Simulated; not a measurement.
Runs of the program on C. Symmetry: Fd-3m, No. 227, cubic system. Conventional cell: a = 3.567 Å, b = 3.567 Å, c = 3.567 Å, α = 90.00°, β = 90.00°, γ = 90.00°. C (site symmetry -43m) has 4 C at 1.54 Å as nearest neighbours. This isn't the form of C at room conditions, which is graphite.

```csv
task,level,cell,cutoff (eV),smearing,gap on the mesh (eV),pressure (GPa),relaxed volume (Å³/atom)
relaxation of cell and atoms,BLYP,relaxed,-,fermi-dirac 0.05 eV,(a),0.0,5.82
single point,PBE,as given,449,gaussian 0.028 eV,4.15,1.8,-
band structure,r2SCAN,as given,449,fermi-dirac 0.05 eV,4.36,-2.6,-
single point,PBE,as given,449,gaussian 0.027 eV,4.15,1.8,-
relaxation of cell and atoms,revPBE,relaxed,-,fermi-dirac 0.05 eV,(b),0.0,5.76
```

Alike in all rows: potentials or basis all-electron LAPW, scalar-relativistic; no spin polarisation; k mesh 13 × 13 × 13; basis error allowed 0.001 eV/atom.

Problem. Fill in the values left out.

Solution. (a) 4.40; (b) 4.11.

Caveats: an odd mesh through Γ misses points on the zone boundary, where band edges often lie (some runs).

Wall-clock times with 2 atoms in the input: PBE single point (2 runs), 5.1 to 5.2 s each; r2SCAN band structure, 7.7 s; BLYP cell relaxation, 12 s; revPBE cell relaxation, 13 s. They ran on one thread of Arm Neoverse V1. Each time covers all that its run computed. The hosts were shared with other jobs. The program was a development build.
